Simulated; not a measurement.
Single points with PBE, PAW, spin-restricted, at the geometries given.

Task: Rank them by pressure, from most stretched to most compressed.
A.
ZnCu2SnS4 (420 eV, 5×5×5 mesh on the cell that ran, as a rule the primitive one, fermi-dirac 0.0175 eV)
Space group I-4 (No. 82). a = 5.494 Å, b = 5.494 Å, c = 10.969 Å, α = 90.00°, β = 90.00°, γ = 90.00°
| atom | site | symmetry | x | y | z |
| --- | --- | --- | --- | --- | --- |
| Cu | 2a | -4.. | 0.0000 | 0.0000 | 0.0000 |
| Cu | 2d | -4.. | 0.5000 | 0.0000 | 0.2500 |
| Zn | 2c | -4.. | 0.0000 | 0.5000 | 0.2500 |
| Sn | 2b | -4.. | 0.5000 | 0.5000 | 0.0000 |
| S | 8g | 1 | 0.7438 | 0.7434 | 0.3718 |
B.
Te (420 eV, 9×9×6 mesh on the cell that ran, as a rule the primitive one, fermi-dirac 0.1 eV)
Space group P3_121 (No. 152). a = 4.477 Å, b = 4.477 Å, c = 5.949 Å, α = 90.00°, β = 90.00°, γ = 120.00°
```
atom  site  symmetry       x       y       z
  Te    3a       .2.  0.7364  0.0000  0.3333
```
C.
InHO2 (420 eV, 5×6×8 mesh on the cell that ran, as a rule the primitive one, fermi-dirac 0.1 eV)
```
H O In
1.0
     5.28429    0.00000    0.00000
     0.00000    4.58106    0.00000
     0.00000    0.00000    3.28510
H O In
2 4 2
Cartesian
  2.7478 0.9758 0.0000
  0.1057 3.6053 1.6426
  3.3608 0.0825 0.0000
  0.7187 4.4986 1.6426
  1.9129 2.1897 0.0000
  4.5551 2.3913 1.6426
  0.0000 1.2111 0.0000
  2.6421 3.3699 1.6426
```

Result: A (-0.4 GPa), B (1.3 GPa), C (5.1 GPa).

Origins: InHO2, a database entry at a rescaled volume; ZnCu2SnS4, a database entry at a rescaled volume; Te, a database entry at a rescaled volume.

Run times: 3 timed runs behind this (inputs of 3 to 8 atoms) needed 51 s to 1.9 min of wall time each, on one thread (processor not recorded). The program was a development build.
